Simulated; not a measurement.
Crystal: SiO2.

```
Si O
1.0
     4.23317    0.00000    0.00000
     0.00000    4.23317    0.00000
     0.00000    0.00000    2.69349
Si O
2 4
Direct
  0.00000 0.00000 0.00000
  0.50000 0.50000 0.50000
  0.80684 0.19316 0.50000
  0.30684 0.30684 0.00000
  0.19316 0.80684 0.50000
  0.69316 0.69316 0.00000
```

The cell comes from a database or a generator and needn't be the stable form of this composition.

Base run:

- Program: an electronic-structure code
- Functional: RPBE
- Potentials or basis: built-in PAW
- Cutoff: 420 eV (not typed: the program's choice for these potentials)
- k mesh: 6 × 6 × 10
- Occupations: fermi-dirac, width 0.05 eV
- Spin: no spin polarisation

Its results: band gap on the k mesh 5.11 eV, direct; pressure 5.4 GPa; largest force 0.036 eV/Å.

Question: After a change of settings the same cell gave: band gap on the k mesh 4.98 eV, direct; pressure -6.7 GPa; largest force 0.041 eV/Å. Which change was it?
A. functional from RPBE to PBEsol
B. functional from RPBE to r2SCAN; cutoff from 420 eV (not typed: the program's choice for these potentials) to 500 eV (not typed: the program's choice for these potentials)
C. functional from RPBE to BLYP
D. functional from RPBE to revPBE

Answer: A.

PBEsol binds more tightly than RPBE, so the same cell stands under less pressure.

Caveats: the PAW data sets come from PBE, with cores solved anew for the run's functional, which leaves a small shift of forces and pressure; the density of states is complete only up to the lowest level of the last band computed.

Time and hardware: 7 timed runs behind this (inputs of 6 atoms) took 6.8 to 13 s of wall time each (median 8.3 s), on 2 threads of Intel Xeon Platinum 8488C (Sapphire Rapids). Launch command: `dft run input.yaml --threads 2 --pin off --max-ram 5632MiB --backend cpu --events-out ev --progress --plain --runs-dir out`. The hosts were shared, so the times are rough. The program was a development build.
